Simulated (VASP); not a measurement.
# IrO2 (Pa-3) in VASP: a series of runs, part 2 of 2

VASP 6.6.1. The steps go on from the part before.

## (4) Single point, PBEsol

Contents of INCAR:

```
  ALGO = Normal
  EDIFF = 1E-6
  ENCUT = 520
  GGA = PS
  ISIF = 2
  ISMEAR = 0
  LASPH = T
  LCHARG = F
  LREAL = F
  LWAVE = F
  NELM = 60
  PREC = Accurate
  SIGMA = 0.5
```

Contents of KPOINTS:

```
k-points
0
Gamma
  6 6 6
```

Contents of POSCAR:

```
IrO2
1.0
    4.8757200000      0.0000000000      0.0000000000
    0.0000000000      4.8757200000      0.0000000000
    0.0000000000      0.0000000000      4.8757200000
Ir O
4 8
Direct
    0.5000000000      0.5000000000      0.0000000000
    0.5000000000      1.0000000000      0.5000000000
    0.0000000000      0.5000000000      0.5000000000
    0.0000000000      1.0000000000      0.0000000000
    0.1504000000      0.8496000000      0.3496000000
    0.8496000000      0.3496000000      0.1504000000
    0.3496000000      0.1504000000      0.8496000000
    0.6504000000      0.6504000000      0.6504000000
    0.8496000000      0.1504000000      0.6504000000
    0.1504000000      0.6504000000      0.8496000000
    0.6504000000      0.8496000000      0.1504000000
    0.3496000000      0.3496000000      0.3496000000
```

Potentials or basis: VASP PAW PBE potentials, release 64 (Ir, O).

Launch:

```
$ cat potpaw_PBE.64/Ir/POTCAR potpaw_PBE.64/O/POTCAR > POTCAR
$ mpirun -np 1 vasp_std > vasp.out
```

OUTCAR:

```text
EDIFF = 1E-6
   ENCUT = 520
   GGA = PS
   ISIF = 2
   ISMEAR = 0
   LASPH = T
   LREAL = F
   NELM = 60
   PREC = Accurate

 ion  position               nearest neighbor table
   1  0.500  0.500  0.000-   6 2.00   7 2.00   8 2.00  10 2.00  11 2.00  12 2.00
   2  0.500  0.000  0.500-   5 2.00   7 2.00   8 2.00   9 2.00  11 2.00  12 2.00
   3  0.000  0.500  0.500-   5 2.00   6 2.00   8 2.00   9 2.00  10 2.00  12 2.00
   4  0.000  0.000  0.000-   5 2.00   6 2.00   7 2.00   9 2.00  10 2.00  11 2.00
   5  0.150  0.850  0.350-   2 2.00   3 2.00   4 2.00
   6  0.850  0.350  0.150-   1 2.00   3 2.00   4 2.00
   7  0.350  0.150  0.850-   1 2.00   2 2.00   4 2.00
   8  0.650  0.650  0.650-   1 2.00   2 2.00   3 2.00
   9  0.850  0.150  0.650-   2 2.00   3 2.00   4 2.00
  10  0.150  0.650  0.850-   1 2.00   3 2.00   4 2.00
  11  0.650  0.850  0.150-   1 2.00   2 2.00   4 2.00
  12  0.350  0.350  0.350-   1 2.00   2 2.00   3 2.00

  LATTYP: Found a simple cubic cell.
 ALAT       =     4.8757200000

  Lattice vectors:

[... 213 lines left out ...]
      5     -11.8968      2.00000
      6     -11.8968      2.00000
[... 1261 lines left out ...]
     49      11.7230      0.00000
     50      11.7230      0.00000

------------------------ aborting loop because EDIFF is reached ----------------------------------------

  FORCE on cell =-STRESS in cart. coord.  units (eV):
  Direction    XX          YY          ZZ          XY          YZ          ZX
  --------------------------------------------------------------------------------------
  -------------------------------------------------------------------------------------
  Total        0.6315714      0.6315714      0.6315714      0.0000000     -0.0000000     -0.0000000
  in kB        8.7300507      8.7300507      8.7300507      0.0000000     -0.0000000     -0.0000000
  external PRESSURE =       8.7300507 kB  Pullay stress =       0.0000000 kB

 VOLUME and BASIS-vectors are now :
 -----------------------------------------------------------------------------
  energy-cutoff  :      520.00
  volume of cell :      115.91
      direct lattice vectors                 reciprocal lattice vectors
     4.875720000  0.000000000  0.000000000     0.205097914  0.000000000  0.000000000
     0.000000000  4.875720000  0.000000000     0.000000000  0.205097914  0.000000000
     0.000000000  0.000000000  4.875720000     0.000000000  0.000000000  0.205097914

 POSITION                                       TOTAL-FORCE (eV/Angst)
 -----------------------------------------------------------------------------------
      2.43786      2.43786      0.00000         0.000000     -0.000000      0.000000
      2.43786      0.00000      2.43786         0.000000     -0.000000      0.000000
      0.00000      2.43786      2.43786         0.000000     -0.000000      0.000000
      0.00000      0.00000      0.00000         0.000000     -0.000000      0.000000
      0.73331      4.14241      1.70455        -0.012143      0.012143      0.012143
      4.14241      1.70455      0.73331         0.012143      0.012143     -0.012143
      1.70455      0.73331      4.14241         0.012143     -0.012143      0.012143
      3.17117      3.17117      3.17117        -0.012143     -0.012143     -0.012143
      4.14241      0.73331      3.17117         0.012143     -0.012143     -0.012143
      0.73331      3.17117      4.14241        -0.012143     -0.012143      0.012143
      3.17117      4.14241      0.73331        -0.012143      0.012143     -0.012143
      1.70455      1.70455      1.70455         0.012143      0.012143      0.012143
 -----------------------------------------------------------------------------------
    total drift:                                0.000000      0.000000     -0.000000

  FREE ENERGIE OF THE ION-ELECTRON SYSTEM (eV)
  ---------------------------------------------------
  free  energy   TOTEN  =       -90.7785891700 eV

  energy  without entropy=      -89.9491811646  energy(sigma->0) =      -90.36388517
```

Wall time 66 s (1 thread of Intel Xeon 6975P-C (Granite Rapids), shared host); peak memory 0.25 GiB.

What came out:

- Free energy: -90.7786 eV
- Pressure: 0.9 GPa
- Largest force: 0.021 eV/Å
- Band gap on the k mesh: none (metal or under the smearing width)

Forces on the atoms (eV/Å):
```
Ir   0.000  0.000  0.000
Ir   0.000  0.000  0.000
Ir   0.000  0.000  0.000
Ir   0.000  0.000  0.000
O   -0.012  0.012  0.012
O    0.012  0.012 -0.012
O    0.012 -0.012  0.012
O   -0.012 -0.012 -0.012
O    0.012 -0.012 -0.012
O   -0.012 -0.012  0.012
O   -0.012  0.012 -0.012
O    0.012  0.012  0.012
```

Caveat: the PAW data sets were made with another functional, which shifts forces and pressure a little.

## (5) Single point, PBEsol

Contents of INCAR:

```
  ALGO = Normal
  EDIFF = 1E-6
  ENCUT = 900
  GGA = PS
  ISIF = 2
  ISMEAR = 0
  LASPH = T
  LCHARG = F
  LREAL = F
  LWAVE = F
  NELM = 60
  PREC = Accurate
  SIGMA = 0.1
```

KPOINTS is that of step 4.

POSCAR is that of step 4.

Potentials or basis: VASP PAW PBE potentials, release 64 (Ir, O_h).

Launch:

```
$ cat potpaw_PBE.64/Ir/POTCAR potpaw_PBE.64/O_h/POTCAR > POTCAR
$ mpirun -np 1 vasp_std > vasp.out
```

OUTCAR:

```text
EDIFF = 1E-6
   ENCUT = 900
   GGA = PS
   ISIF = 2
   ISMEAR = 0
   LASPH = T
   LREAL = F
   NELM = 60
   PREC = Accurate

 ion  position               nearest neighbor table
   1  0.500  0.500  0.000-   6 2.00   7 2.00   8 2.00  10 2.00  11 2.00  12 2.00
   2  0.500  0.000  0.500-   5 2.00   7 2.00   8 2.00   9 2.00  11 2.00  12 2.00
   3  0.000  0.500  0.500-   5 2.00   6 2.00   8 2.00   9 2.00  10 2.00  12 2.00
   4  0.000  0.000  0.000-   5 2.00   6 2.00   7 2.00   9 2.00  10 2.00  11 2.00
   5  0.150  0.850  0.350-   2 2.00   3 2.00   4 2.00
   6  0.850  0.350  0.150-   1 2.00   3 2.00   4 2.00
   7  0.350  0.150  0.850-   1 2.00   2 2.00   4 2.00
   8  0.650  0.650  0.650-   1 2.00   2 2.00   3 2.00
   9  0.850  0.150  0.650-   2 2.00   3 2.00   4 2.00
  10  0.150  0.650  0.850-   1 2.00   3 2.00   4 2.00
  11  0.650  0.850  0.150-   1 2.00   2 2.00   4 2.00
  12  0.350  0.350  0.350-   1 2.00   2 2.00   3 2.00

  LATTYP: Found a simple cubic cell.
 ALAT       =     4.8757200000

  Lattice vectors:

 A1 = (   4.8757200000,   0.0000000000,   0.0000000000)
 A2 = (   0.0000000000,   4.8757200000,   0.0000000000)
 A3 = (   0.0000000000,   0.0000000000,   4.8757200000)

Analysis of symmetry for initial positions (statically):
=====================================================================
 Subroutine PRICEL returns:
 Original cell was already a primitive cell.

 Routine SETGRP: Setting up the symmetry group for a
 simple cubic supercell.

 Subroutine GETGRP returns: Found 24 space group operations
 (whereof  6 operations were pure point group operations)
 out of a pool of 48 trial point group operations.

The static configuration has the point symmetry S_6 .
 The point group associated with its full space group is T_h .

Analysis of symmetry for dynamics (positions and initial velocities):
=====================================================================
 Subroutine PRICEL returns:
 Original cell was already a primitive cell.

 Routine SETGRP: Setting up the symmetry group for a
 simple cubic supercell.

 Subroutine GETGRP returns: Found 24 space group operations
 (whereof  6 operations were pure point group operations)
 out of a pool of 48 trial point group operations.

The dynamic configuration has the point symmetry S_6 .
 The point group associated with its full space group is T_h .

 Subroutine INISYM returns: Found 24 space group operations
 (whereof  6 operations are pure point group operations),
 and found     1 'primitive' translations

----------------------------------------------------------------------------------------

                                     Primitive cell

  volume of cell :     115.9088

  direct lattice vectors                    reciprocal lattice vectors
     4.875720000  0.000000000  0.000000000     0.205097914  0.000000000  0.000000000
     0.000000000  4.875720000  0.000000000     0.000000000  0.205097914  0.000000000
     0.000000000  0.000000000  4.875720000     0.000000000  0.000000000  0.205097914

  length of vectors
     4.875720000  4.875720000  4.875720000     0.205097914  0.205097914  0.205097914

  position of ions in fractional coordinates (direct lattice)
[... 81 lines left out ...]
   number of dos      NEDOS =    301   number of ions     NIONS =     12
   total plane-waves  NPLWV = 110592
   dimension x,y,z NGX =    48 NGY =   48 NGZ =   48
   dimension x,y,z NGXF=    96 NGYF=   96 NGZF=   96
   ions per type =               4   8
   NGX,Y,Z   is equivalent  to a cutoff of  16.37, 16.37, 16.37 a.u.
   NGXF,Y,Z  is equivalent  to a cutoff of  32.73, 32.73, 32.73 a.u.
 SYSTEM =  unknown system
   PREC   = accura    normal or accurate (medium, high low for compatibility)
   ISTART =      0    job   : 0-new  1-cont  2-samecut
   ICHARG =      2    charge: 1-file 2-atom 10-const
   ISPIN  =      1    spin polarized calculation?
   LNONCOLLINEAR =      F non collinear calculations
   LSORBIT =      F    spin-orbit coupling
   LASPH  =      T    aspherical Exc in radial PAW
   ENCUT  =  900.0 eV  66.15 Ry    8.13 a.u.  11.93 11.93 11.93*2*pi/ulx,y,z
   NELM   =     60;   NELMIN=  2; NELMDL= -5     # of ELM steps
   EDIFF  = 0.1E-05   stopping-criterion for ELM
   LREAL  =      F    real-space projection
   EDIFFG = 0.1E-04   stopping-criterion for IOM
   NSW    =      0    number of steps for IOM
   IBRION =     -1    ionic relax: 0-MD 1-quasi-New 2-CG
   NFREE  =      0    steps in history (QN), initial steepest desc. (CG)
   ISIF   =      2    stress and relaxation
   ISYM   =      2    0-nonsym 1-usesym 2-fastsym
   POTIM  = 0.5000    time-step for ionic-motion
   TEBEG  =    0.0;   TEEND  =   0.0 temperature during run
   PSTRESS=    0.0 pullay stress
   NELECT =      84.0000    total number of electrons
   NUPDOWN=      -1.0000    fix difference up-down
   EMIN   =  10.00;   EMAX   =-10.00  energy-range for DOS
   EFERMI =   0.00;   METHOD = LEGACY
   ISMEAR =     0;   SIGMA  =   0.10  broadening in eV -4-tet -1-fermi 0-gaus
   EFERMI_NEDOS =   21; number of points for ismear=-14 and -15
   IALGO  =     38    algorithm
   IMIX   =      4    mixing-type and parameters
     AMIX     =   0.40;   BMIX     =  1.00
     AMIX_MAG =   1.60;   BMIX_MAG =  1.00
  volume/ion in A,a.u.               =       9.66        65.18
  Fermi-wavevector in a.u.,A,eV,Ry     =   1.470491  2.778826 29.420491  2.162345
  Thomas-Fermi vector in A             =   2.585742
   LORBIT       =      0    0 simple, 1 ext, 2 COOP (PROOUT), +10 PAW based schemes
   GGA     = PS    functional components
   LHFCALC =     F    Hartree Fock is set to
   AEXX    =    0.0000 exact exchange contribution
   IVDW    =     0    specifies the selected vdW correction
   LEPSILON=     F    determine dielectric tensor
   LRPA    =     F    only Hartree local field effects (RPA)
 non-spin polarized calculation
 Gauss-broadening in eV      SIGMA  =   0.10
  energy-cutoff  :      900.00
  volume of cell :      115.91
 maximum number of plane-waves:      7123
   NGX = 23   NGY = 23   NGZ = 23

 number of electron      83.9999983 magnetization

 Free energy of the ion-electron system (eV)
  ---------------------------------------------------
  ext. energy  EPLUGINS =         0.00000000
  ---------------------------------------------------
  free energy    TOTEN  =       -90.36511519 eV

  energy without entropy =      -90.30913550  energy(sigma->0) =      -90.33712534

 E-fermi :   7.7518     XC(G=0): -13.0652

 val. band max:        7.7309247922   @ k =   0.3333   0.1667   0.0000
 cond. band min:       7.7569232268   @ k =   0.5000   0.3333   0.0000
 fundamental gap:      0.0259984346
 Fermi energy:         7.7518134732

 k-point     1 :       0.0000    0.0000    0.0000
  band No.  band energies     occupation
      1     -13.6946      2.00000
      2     -12.1689      2.00000
      3     -12.1689      2.00000
      4     -12.1689      2.00000
      5     -11.3721      2.00000
      6     -11.3721      2.00000
[... 1261 lines left out ...]
     49      12.2527      0.00000
     50      12.2527      0.00000

------------------------ aborting loop because EDIFF is reached ----------------------------------------

  FORCE on cell =-STRESS in cart. coord.  units (eV):
  Direction    XX          YY          ZZ          XY          YZ          ZX
  --------------------------------------------------------------------------------------
  -------------------------------------------------------------------------------------
  Total       -0.4432334     -0.4432334     -0.4432334      0.0000000      0.0000000     -0.0000000
  in kB       -6.1267026     -6.1267026     -6.1267026      0.0000000      0.0000000     -0.0000000
  external PRESSURE =      -6.1267026 kB  Pullay stress =       0.0000000 kB

 VOLUME and BASIS-vectors are now :
 -----------------------------------------------------------------------------
  energy-cutoff  :      900.00
  volume of cell :      115.91
      direct lattice vectors                 reciprocal lattice vectors
     4.875720000  0.000000000  0.000000000     0.205097914  0.000000000  0.000000000
     0.000000000  4.875720000  0.000000000     0.000000000  0.205097914  0.000000000
     0.000000000  0.000000000  4.875720000     0.000000000  0.000000000  0.205097914

 POSITION                                       TOTAL-FORCE (eV/Angst)
 -----------------------------------------------------------------------------------
      2.43786      2.43786      0.00000        -0.000000     -0.000000      0.000000
      2.43786      0.00000      2.43786        -0.000000     -0.000000      0.000000
      0.00000      2.43786      2.43786        -0.000000     -0.000000      0.000000
      0.00000      0.00000      0.00000        -0.000000     -0.000000      0.000000
      0.73331      4.14241      1.70455        -0.000069      0.000069      0.000069
      4.14241      1.70455      0.73331         0.000069      0.000069     -0.000069
      1.70455      0.73331      4.14241         0.000069     -0.000069      0.000069
      3.17117      3.17117      3.17117        -0.000069     -0.000069     -0.000069
      4.14241      0.73331      3.17117         0.000069     -0.000069     -0.000069
      0.73331      3.17117      4.14241        -0.000069     -0.000069      0.000069
      3.17117      4.14241      0.73331        -0.000069      0.000069     -0.000069
      1.70455      1.70455      1.70455         0.000069      0.000069      0.000069
 -----------------------------------------------------------------------------------
    total drift:                               -0.000000     -0.000000     -0.000000

  FREE ENERGIE OF THE ION-ELECTRON SYSTEM (eV)
  ---------------------------------------------------
  free  energy   TOTEN  =       -90.3651151852 eV

  energy  without entropy=      -90.3091355000  energy(sigma->0) =      -90.33712534
```

It took 2.3 min on 1 thread of Intel Xeon 6975P-C (Granite Rapids), shared host; peak memory 0.46 GiB.

What came out:

```
Free energy            : -90.3651 eV
Pressure               : -0.6 GPa
Band gap on the k mesh : none (metal or under the smearing width)
```

Caveat: the cutoff is under 1.25 times the usual one of these potentials, so pressure, stress and relaxed cells hold a basis-set (Pulay) error; the PAW data sets were made with another functional, which shifts forces and pressure a little. The run has no spin-orbit coupling, so splittings on Ir are missing.

## (6) Summary

```tsv
potentials or basis	k mesh	cutoff (eV)	smearing	gap on the mesh (eV)	pressure (GPa)
VASP PAW PBE potentials, release 64 (Ir, O)	6 × 6 × 6	700	gaussian 0.1 eV	none	-0.1
VASP PAW PBE potentials, release 64 (Ir, O)	10 × 10 × 10	520	gaussian 0.1 eV	none	0.2
VASP PAW PBE potentials, release 64 (Ir, O)	6 × 6 × 6	520	gaussian 0.5 eV	none	0.9
VASP PAW PBE potentials, release 64 (Ir, O_h)	6 × 6 × 6	900	gaussian 0.1 eV	none	-0.6
```

Alike in all rows: task single point; level PBEsol; no spin polarisation; cell as given.

Caveats: the PAW data sets were made with another functional, which shifts forces and pressure a little; the cutoff is under 1.25 times the usual one of these potentials, so pressure, stress and relaxed cells hold a basis-set (Pulay) error (some runs).

Absolute energies hang on the potentials; compare differences alone.
